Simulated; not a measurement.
# EuFe2P2 (I4/mmm): relaxation of cell and atoms with PBEsol+U

Aim: the relaxation of cell and atoms of EuFe2P2 with PBEsol+U.

Everything below comes from runs of the program. Logs are shortened: lines on timing, memory, paths and dates and some standing lists are left out, and cuts for length are marked.

**1. The structure**

The structure is tetragonal, space group I4/mmm (No. 139). The conventional cell has a = 3.776 Å, b = 3.776 Å, c = 10.802 Å, α = 90.00°, β = 90.00°, γ = 90.00°. Eu (site symmetry 4/mmm) is surrounded by 8 P at 3.13 Å and 8 Fe at 3.30 Å. Around Fe (site symmetry -4m2) lie 4 P at 2.17 Å. Around P (site symmetry 4mm) lie 4 Fe at 2.17 Å.

The cell is a database's computed one.

**2. Relaxation of cell and atoms, PBEsol+U, collinear spin, ferromagnetic start**

Input file input.yaml:

```yaml
crystal:
  lattice:
    - [-1.8879861626, 1.8879861626, 5.4011464988]
    - [1.8879861626, -1.8879861626, 5.4011464988]
    - [1.8879861626, 1.8879861626, -5.4011464988]
  atoms:
    - { symbol: Eu, position: [0.0, 0.0, 0.0], spin: 7.0 }
    - { symbol: Fe, position: [0.25, 0.75, 0.5], spin: 3.0 }
    - { symbol: Fe, position: [0.75, 0.25, 0.5], spin: 3.0 }
    - { symbol: P, position: [0.34930883, 0.34930883, 0.0] }
    - { symbol: P, position: [0.65069117, 0.65069117, 0.0] }
hamiltonian:
  xc: pbesol
  pseudopotentials: { kind: paw }
  hubbard:
    sites:
      - { species: Eu, l: f, u_eff: 1.0 }
      - { species: Fe, l: d, u_eff: 1.0 }
magnetization:
  spin_polarized: true
kpoints:
  mp_grid: { grid: [10, 10, 10] }
scf:
  occupations: { method: fermi_dirac, width: 0.05 }
output:
  forces: true
  stress: true
  eigenvalues: true
relax:
  f_tol: 0.01
  max_steps: 40
  cell: { stress_tol: 0.05 }
```

Potentials or basis: built-in PAW.

Started as:

```bash
$ dft run input.yaml --threads 2 --pin off --max-ram 5632MiB --backend cpu --events-out ev --progress --plain --runs-dir out
```

What it wrote:

```text
Warning: RAYON_NUM_THREADS=2 ignored (pool sized by the plan → 2); use --threads N
basis.fft_grid_basis auto: the FFT boxes are laid along the combinations [[1, 0, 1], [0, 1, 1], [0, 0, 1]] of the cell's own vectors, 3.776, 3.776 and 6.025 Å long. The dense box has 27×27×45 points. Along the cell's own vectors, as sized, it would have 45×45×45, 2.78 times as many. Of the 16 symmetry operations that the crystal satisfies within crystal.symmetry.tolerance (time reversal apart; of a slab, those that keep its plane) the dense box along the cell's own vectors carries 16, and the one as laid loses 12 of those. basis.fft_grid_basis: typed keeps the cell's own vectors: state it where this run's energies or levels are differenced outside the engine with another run's, or held beside a run that keeps those vectors.
Eu: projections on atomic orbitals take those of the free atom [Kr 4d10] 4f7 5s2 5p6 5d0 6s2, of charge +0.00 (hamiltonian.pseudopotentials.projection_atoms); the dataset's partial waves leave at most 1.0e-3 of an orbital's norm unspanned inside its sphere
Fe: projections on atomic orbitals take those of the free atom [Ne] 3s2 3p6 3d6 4s2, of charge +0.00 (hamiltonian.pseudopotentials.projection_atoms); the dataset's partial waves leave at most 1.1e-6 of an orbital's norm unspanned inside its sphere
P: projections on atomic orbitals take those of the free atom [Ne] 3s2 3p3, of charge +0.00 (hamiltonian.pseudopotentials.projection_atoms); the dataset's partial waves leave at most 1.0e-7 of an orbital's norm unspanned inside its sphere
Engine: dft, aarch64-unknown-linux-gnu
Pseudopotentials: kind: paw
Pseudopotential: Eu, paw, valence charge 17, recommended cutoff 420 eV (normal), Eu.paw
Pseudopotential: Fe, paw, valence charge 16, recommended cutoff 420 eV (normal), Fe.paw
Pseudopotential: P, paw, valence charge 5, recommended cutoff 420 eV (normal), P.paw
Functional definition: PBEsol
  exchange = pbesol_x
  correlation = pbesol_c
Crystal: 5 atoms, lattice volume = 77.009 Å³
Basis set: ecut = 420 eV, 1487 PW (Γ), FFT grids on a1+a3, a2+a3, a3, exchange–correlation on 54×54×90 points (8 copies of the dense FFT grid, shifted against one another)
Bands: 44, of which v1, the nominal top of the filled ones, is band 30 counted from 1 (29 counted from 0)
Symmetry: 16 space group operations
Space group: I4/mmm (ITA 139), of the structure as read, at distance tolerance 4.3e-5 Å
Magnetic group: BNS 139.531 (UNI 1191), of the structure as read, at distance tolerance 4.3e-5 Å
k-points: 102 of 1000
Non-local potential: Eu, projectors of the file, l = 0: 3, l = 1: 2, l = 2: 2, l = 3: 3
Non-local potential: Fe, projectors of the file, l = 0: 3, l = 1: 2, l = 2: 3, l = 3: 1
Non-local potential: P, projectors of the file, l = 0: 2, l = 1: 2, l = 2: 2
PAW form: soft (Blöchl's): semilocal exchange-correlation on the pseudo side does not see the compensation charge
PAW frozen core: Eu, regenerated for the run's functional, and the local potential with it (the file was generated under x = pbe(κ = 0.804, μ = 0.2195149727645171), c = pbe(β = 0.06672455060314922))
PAW frozen core: Fe, regenerated for the run's functional, and the local potential with it (the file was generated under x = pbe(κ = 0.804, μ = 0.2195149727645171), c = pbe(β = 0.06672455060314922))
PAW frozen core: P, regenerated for the run's functional, and the local potential with it (the file was generated under x = pbe(κ = 0.804, μ = 0.2195149727645171), c = pbe(β = 0.06672455060314922))
PAW one-centre angular grid: Eu, 590 points (default); XC on 64 Gauss nodes
PAW one-centre angular grid: Fe, 590 points (default); XC on 64 Gauss nodes
PAW one-centre angular grid: P, 110 points (default); XC on 64 Gauss nodes
Initial density: superposition of atomic densities (chi_scale 0.1, normalization cell)
Starting moments: Σ|m| = 13 μB on 3 of 5 sites
Initial wavefunctions: pseudopotential atomic-orbital guess
Functional: x = pbesol(κ = 0.804, μ = 0.12345679012345678), c = pbesol(β = 0.046)
SCF iter   1: F=—  HF=-19042.143984 eV  |F-HF|=—  |Δ(HF+E_count)|=         —  Δρ=1.97e-1 (↑1.97e-1 ↓1.95e-1)  dr2=7.12e0  dr2_m=2.66e1  M=10.305 μB ∫|m|=10.690 μB  β_m=0.30  ethr=3.10e-3  ⟨swp⟩=6.5  Hψ=36686  notcnv=0  defer=13
preconditioner: auto → Kerker (q_TF=auto, 2.610 Å⁻¹)  [metal: Δε(μ)=0.002 eV  Ē_g=9.790 eV  σ=0.050 eV  W_gap=0.01  n_scr=24 (ndim 8)  ℏωp=27.1 eV  f_vac=0.000  D(μ)=5.51/eV (n_scr^D=62)]
spin=Collinear: Kerker preconditioning applied to the charge; magnetization (m = ρ↑ − ρ↓) channel mixes plain (no charge-response kernel on spin).
SCF iter   2: F=—  HF=-19043.369887 eV  |F-HF|=—  |Δ(HF+E_count)|=    1.23e0  Δρ=1.70e-1 (↑1.70e-1 ↓1.29e-1)  dr2=2.43e0  dr2_m=1.54e1  M=10.582 μB ∫|m|=10.995 μB  β_m=0.30  ethr=3.10e-3  ⟨swp⟩=2.5  Hψ=14687  notcnv=0  defer=758
SCF iter   3: F=—  HF=-19044.150393 eV  |F-HF|=—  |Δ(HF+E_count)|=   7.81e-1  Δρ=1.16e-1 (↑4.93e-2 ↓1.16e-1)  dr2=1.43e1  dr2_m=3.94e0  M=8.860 μB ∫|m|=9.296 μB  β_m=0.30  ethr=3.10e-3  ⟨swp⟩=2.8  Hψ=15927  notcnv=0  defer=643
[... 246 lines left out ...]
SCF iter   6: F=-19045.257181 eV  HF=-19045.257181 eV  |F-HF|=3.29e-9  |Δ(HF+E_count)|=  1.02e-10  Δρ=2.47e-6 (↑2.47e-6 ↓6.41e-7)  dr2=3.47e-9  dr2_m=1.02e-9  M=6.826 μB ∫|m|=7.035 μB  ethr=5.74e-12  ⟨swp⟩=1.8  Hψ=31975  notcnv=0
SCF 3 converged in 6 iterations: F = -19045.257181 eV  dr2 = 3.47e-9
SCF iter   1: F=—  HF=-19045.088891 eV  |F-HF|=—  |Δ(HF+E_count)|=         —  Δρ=8.55e-2 (↑8.55e-2 ↓1.47e-2)  dr2=5.80e0  dr2_m=1.18e0  M=6.004 μB ∫|m|=6.264 μB  ethr=1.69e-6  ⟨swp⟩=1.4  Hψ=66527  notcnv=0
preconditioner: auto → Kerker (q_TF=auto, 2.640 Å⁻¹)  [metal: Δε(μ)=0.012 eV  Ē_g=9.875 eV  σ=0.050 eV  W_gap=0.06  n_scr=24 (ndim 8)  ℏωp=28.0 eV  f_vac=0.000  D(μ)=3.54/eV (n_scr^D=32)]
spin=Collinear: Kerker preconditioning applied to the charge; magnetization (m = ρ↑ − ρ↓) channel mixes plain (no charge-response kernel on spin).
SCF iter   2: F=—  HF=-19045.278079 eV  |F-HF|=—  |Δ(HF+E_count)|=         —  Δρ=1.38e-2 (↑1.38e-2 ↓6.61e-3)  dr2=1.86e-1  dr2_m=2.83e-2  M=6.919 μB ∫|m|=7.064 μB  ethr=1.69e-6  ⟨swp⟩=1.1  Hψ=40325  notcnv=0
SCF iter   3: F=—  HF=-19045.257897 eV  |F-HF|=—  |Δ(HF+E_count)|=   2.02e-2  Δρ=2.99e-3 (↑2.99e-3 ↓1.35e-3)  dr2=1.31e-2  dr2_m=1.54e-3  M=6.819 μB ∫|m|=7.003 μB  ethr=1.69e-6  ⟨swp⟩=2.0  Hψ=26058  notcnv=0
SCF iter   4: F=—  HF=-19045.257182 eV  |F-HF|=—  |Δ(HF+E_count)|=   7.14e-4  Δρ=3.06e-4 (↑1.17e-4 ↓3.06e-4)  dr2=8.50e-5  dr2_m=1.93e-5  M=6.831 μB ∫|m|=7.031 μB  ethr=1.69e-6  ⟨swp⟩=1.0  Hψ=19433  notcnv=0
SCF iter   5: F=—  HF=-19045.257181 eV  |F-HF|=—  |Δ(HF+E_count)|=   1.81e-6  Δρ=1.67e-5 (↑1.67e-5 ↓7.33e-6)  dr2=8.77e-8  dr2_m=8.60e-8  M=6.826 μB ∫|m|=7.035 μB  ethr=1.69e-10  ⟨swp⟩=3.0  Hψ=27067  notcnv=0
SCF iter   6: F=-19045.257181 eV  HF=-19045.257181 eV  |F-HF|=3.78e-10  |Δ(HF+E_count)|=   2.25e-8  Δρ=8.87e-7 (↑8.87e-7 ↓4.30e-7)  dr2=4.91e-10  dr2_m=1.94e-10  M=6.826 μB ∫|m|=7.035 μB  ethr=1.49e-10  ⟨swp⟩=1.1  Hψ=19734  notcnv=0
SCF iter   7: F=-19045.257181 eV  HF=-19045.257181 eV  |F-HF|=3.71e-10  |Δ(HF+E_count)|=  5.09e-11  Δρ=8.71e-7 (↑8.71e-7 ↓4.41e-7)  dr2=4.64e-10  dr2_m=1.94e-10  M=6.826 μB ∫|m|=7.035 μB  ethr=1.00e-12  ⟨swp⟩=2.0  Hψ=29407  notcnv=0
SCF 4 converged in 7 iterations: F = -19045.257181 eV  dr2 = 4.64e-10
a single-point calculation of the run's input, under the relaxation's own `scf.mixing.negative_modes` where the relaxation goes by `scf.lower_state_search: light` itself or types `scf.max_iter`, was made at the relaxed geometry, from the atoms, in 48 SCF iterations in all. It converged +0.0 meV from the relaxation's final energy, with moments (6.64, -0.03, -0.03, -0.01, -0.01 Bohr magnetons, atom by atom), which does not count as lower, and the relaxation's result stands. No further magnetic order was relaxed to its end, and one can end lower (see `relax.adjacent_minimum`).
SCF converged after 9 iterations
Magnetization: 6.8257 μB (32.9128 up, 26.0872 down)
Absolute magnetization: 7.0332 μB (∫|ρ↑−ρ↓|, with the PAW one-centre terms)
Spin contamination: 0.1634 ħ² per cell (⟨S²⟩ above its minimum at these occupations)
Per-site moments (μB) at R_I (Å): [(6.640080401761202, 1.2524093280933675), (-0.034991829308664235, 0.8977731690587892), (-0.03499182930866425, 0.8977731690587892), (-0.009778889179216082, 0.8977731690587892), (-0.009778889179215891, 0.8977731690587897)]
Free energy (F): -19045.257181 eV
Harris-Foulkes:  -19045.257181 eV  (|F-HF|=2.18e-11)
Internal energy: -19045.232283 eV  (E = F + TS)
E sigma→0 (E₀):  -19045.244732 eV
Entropy (-TS):   -0.024898 eV (-4.980 meV/atom)
Fermi energy:    15.808886 eV
--- Per-component energies (eV) ---
  E_band       = -352.086721
  E_kinetic    = 1229.167492
  E_local      = -7372.763581  (includes V_loc(G=0)·N_el)
  E_nonlocal   = 960.306939
  E_hartree    = 3151.539512
  E_xc         = -545.668657
  E_vxc        = -644.368141  (∫ρ·V_xc dr)
  E_hubbard    = 2.156141  (on-site DFT+U / exact-exchange correction)
  E_vhub       = -6.206829  (the Hubbard potential's part of the band-sum identity)
  E_paw        = -10056.178969  (= ΣΔE_a)
  E_vpaw       = -821.303534  (= ΣTr[D̂ρ^β])
  E_aug_tail   = 0.001736  (compensation charges beyond the density's cutoff)
  E_ewald      = -6414.830321
  E_core_change = 1.037427  (= ΣΔE_core)
  E_smearing   = -0.024898  (= −TS)
  E_closure    = 0.000000  (closes the sum)
  Σ components = -19045.257181   (vs F -19045.257181, Δ=0.00e0)
--- Forces (eV/Å), atoms counted from 1 ---
  atom   1  Eu     0.00000000     0.00000000    -0.00000000
  atom   2  Fe     0.00000000    -0.00000000     0.00000000
  atom   3  Fe     0.00000000    -0.00000000     0.00000000
  atom   4  P      0.00000000     0.00000000     0.00047651
  atom   5  P      0.00000000     0.00000000    -0.00047651
  max |Σ_I F_I| component: 3.12e-17 eV/Å
--- Stress (GPa, compression-positive) ---
       -0.010353       0.000000       0.000000
        0.000000      -0.010353       0.000000
        0.000000       0.000000      -0.036123
  P = ⅓ Tr σ = -0.0189 GPa (-0.189 kbar)
--- Band table (eV; the first three rows and the last of 204) ---
  k-point 0 ↑: bands = ["-70.4652", "-70.4394", "-36.8653", "-36.8653", "-36.7396", "-36.7396", "-36.5336", "-36.5039", "-24.9723", "-3.8156", "-3.6750", "-3.6750", "2.6118", "5.4914", "9.1352", "11.5843", "11.5843", "11.9119", "12.2987", "12.2987", "12.6575", "14.4084", "14.8890", "15.0661", "15.1829", "15.1829", "15.2717", "15.3071", "15.3321", "15.3321", "15.4040", "15.4040", "15.5510", "15.7298", "16.4266", "18.4962", "18.4962", "19.9601", "20.0478", "20.9175", "20.9680", "21.0221", "21.8954", "21.9063"]
  k-point 1 ↑: bands = ["-70.4639", "-70.4406", "-36.8670", "-36.8521", "-36.7534", "-36.7384", "-36.5322", "-36.5053", "-24.9687", "-3.8030", "-3.7283", "-3.7078", "2.8194", "5.4573", "9.3384", "11.2360", "11.6325", "11.8761", "11.9445", "12.4446", "12.7831", "14.4489", "14.7652", "14.9345", "15.1443", "15.2009", "15.2034", "15.2734", "15.2871", "15.3577", "15.4143", "15.4480", "15.5859", "15.6951", "16.5106", "17.5138", "18.8164", "20.0797", "20.2396", "20.7195", "21.2651", "21.5315", "21.5611", "21.9827"]
  k-point 2 ↑: bands = ["-70.4608", "-70.4438", "-36.8714", "-36.8176", "-36.7894", "-36.7351", "-36.5283", "-36.5089", "-24.9593", "-3.8447", "-3.7927", "-3.7717", "3.3434", "5.3989", "9.6559", "10.7695", "10.9896", "11.7688", "12.1523", "12.5926", "12.9865", "14.4210", "14.4986", "14.7018", "14.8258", "15.0175", "15.2213", "15.2879", "15.3117", "15.3617", "15.3685", "15.5641", "15.5879", "15.6868", "16.6461", "16.6810", "19.6214", "19.6602", "20.0562", "20.1872", "21.1022", "21.4184", "21.8478", "23.1861"]
  k-point 101 ↓: bands = ["-70.5061", "-70.4803", "-36.8793", "-36.8793", "-36.7538", "-36.7538", "-36.6258", "-36.5961", "-22.0048", "-1.8466", "-1.4433", "-1.4433", "3.8645", "4.1981", "9.8869", "11.4793", "11.4793", "12.0492", "12.3699", "12.3699", "12.6941", "13.8341", "15.2977", "15.6371", "15.7437", "15.7437", "16.4306", "17.2279", "17.5997", "19.1145", "19.1145", "19.8100", "20.1766", "20.2495", "20.2495", "20.6682", "20.7582", "21.0628", "21.0646", "21.0646", "21.7566", "21.7566", "21.8070", "22.8060"]
--- Relaxed structure (6 steps of the walk, 6 accepted, 1 SCFs on fresh bases) ---
  F+E_penalty+E_count = -19045.25718061 eV   max|allowed force component| = 4.765e-4 eV/Å   (the final SCF, on the basis selected at the relaxed cell)
  cell:  # Å, volume = 71.9078 Å³
    - [-1.8917620049754187, 1.8917620049754187, 5.023232580410649]
    - [1.8917620049754187, -1.8917620049754187, 5.023232580410649]
    - [1.8917620049754187, 1.8917620049754187, -5.023232580410649]
  atoms:
    - { symbol: Eu, position: [-5.460007259228708e-19, -5.4600072592287e-19, 9.554647499814656e-34] }
    - { symbol: Fe, position: [0.24999999999999997, 0.7500000000000001, 0.5000000000000001] }
    - { symbol: Fe, position: [0.7500000000000001, 0.24999999999999997, 0.5000000000000001] }
    - { symbol: P, position: [0.35711454259058817, 0.35711454259058817, -5.121011981771078e-35] }
    - { symbol: P, position: [0.6428854574094118, 0.6428854574094118, -1.738721228223912e-34] }
```

Wall time 13 min (2 threads of Arm Neoverse V1, shared host); peak memory 1.9 GiB.

Results:

| Item | Value |
| --- | --- |
| Free energy | -19045.2572 eV |
| Relaxed volume | 14.38 Å³/atom |
| Relaxed cell | a = 5.691 Å, b = 5.691 Å, c = 5.691 Å, α = 141.17°, β = 141.17°, γ = 56.08° |
| Space group after relaxing (to 0.05 Å) | I4/mmm (No. 139) |
| Energy gained by relaxing | 16.4 meV/atom |
| Ionic steps | 8 |
| Pressure after relaxing | 0.0 GPa |
| Band gap on the k mesh | none (metal or under the smearing width) |
| Net moment | 6.83 μB per cell |
| Absolute moment | 7.03 μB per cell |
| Site moments | Eu +6.64; Fe -0.03; P -0.01 μB |

Step by step:
| step | energy change (eV) | largest force (eV/Å) | volume (Å³) |
| --- | --- | --- | --- |
| 1 | 0.0000 | 0.1870 | 77.01 |
| 2 | -0.0713 | 0.0388 | 72.14 |
| 3 | -0.0804 | 0.0511 | 72.14 |
| 4 | -0.0836 | 0.0483 | 71.93 |
| 5 | -0.0837 | 0.0051 | 71.96 |
| 6 | -0.0838 | 0.0001 | 71.91 |
| 7 | -0.0819 | 0.0005 | 71.91 |
| 8 | -0.0819 | 0.0005 | 71.91 |

Final structure:
```
CELL_PARAMETERS angstrom
-1.89176 1.89176 5.02323
1.89176 -1.89176 5.02323
1.89176 1.89176 -5.02323
ATOMIC_POSITIONS crystal
Eu 0.00000 0.00000 0.00000
Fe 0.25000 0.75000 0.50000
Fe 0.75000 0.25000 0.50000
P 0.35711 0.35711 0.00000
P 0.64289 0.64289 0.00000
```

Levels at points of the mesh, in eV from the Fermi level:
Spin up:
```tsv
k point	band 31	band 32	band 33	band 34	band 35	band 36
(0.00, 0.00, 0.00)	-0.40	-0.40	-0.26	-0.08	0.62	2.69
(0.00, 0.00, -0.50)	-0.46	-0.45	-0.37	-0.30	0.52	0.89
(0.00, -0.50, 0.00)	-0.45	-0.37	-0.15	0.52	1.29	1.86
(-0.50, -0.50, -0.50)	-0.44	0.23	0.23	0.62	1.45	1.62
```
Spin down:
| k point | band 24 | band 25 | band 26 | band 27 | band 28 | band 29 |
| --- | --- | --- | --- | --- | --- | --- |
| (0.00, 0.00, 0.00) | -0.58 | -0.43 | -0.43 | 0.30 | 0.62 | 2.34 |
| (0.00, 0.00, -0.50) | -1.19 | -0.77 | -0.75 | -0.66 | 0.07 | 0.87 |
| (0.00, -0.50, 0.00) | -1.63 | -1.17 | -0.89 | 0.74 | 1.48 | 1.51 |
| (-0.50, -0.50, -0.50) | -0.17 | -0.07 | -0.07 | 0.62 | 1.42 | 1.79 |

Eigenvalues of the final occupation matrices:
| site | spin | trace | eigenvalues |
| --- | --- | --- | --- |
| site 1 | 1 | 6.70 | 0.91 0.94 0.94 0.95 0.98 0.98 0.98 |
| site 1 | 2 | 0.04 | 0.00 0.00 0.01 0.01 0.01 0.01 0.01 |
| site 2 | 1 | 3.56 | 0.60 0.68 0.74 0.74 0.79 |
| site 2 | 2 | 3.59 | 0.59 0.72 0.76 0.76 0.77 |
| site 3 | 1 | 3.56 | 0.60 0.68 0.74 0.74 0.79 |
| site 3 | 2 | 3.59 | 0.59 0.72 0.76 0.76 0.77 |

Caveat: the magnetic or orbital state may not be the lowest; the plane-wave basis is chosen anew once the cell has moved, so the energies of steps on either side of that aren't comparable; spin-orbit coupling is left out, which moves the levels of the heavy elements; only a ferromagnetic start was run, and an antiferromagnetic order may lie lower in energy; the PAW data sets come from PBE, with cores solved anew for the run's functional, which leaves a small shift of forces and pressure. The state reached can hang on the start; a lower one may exist.
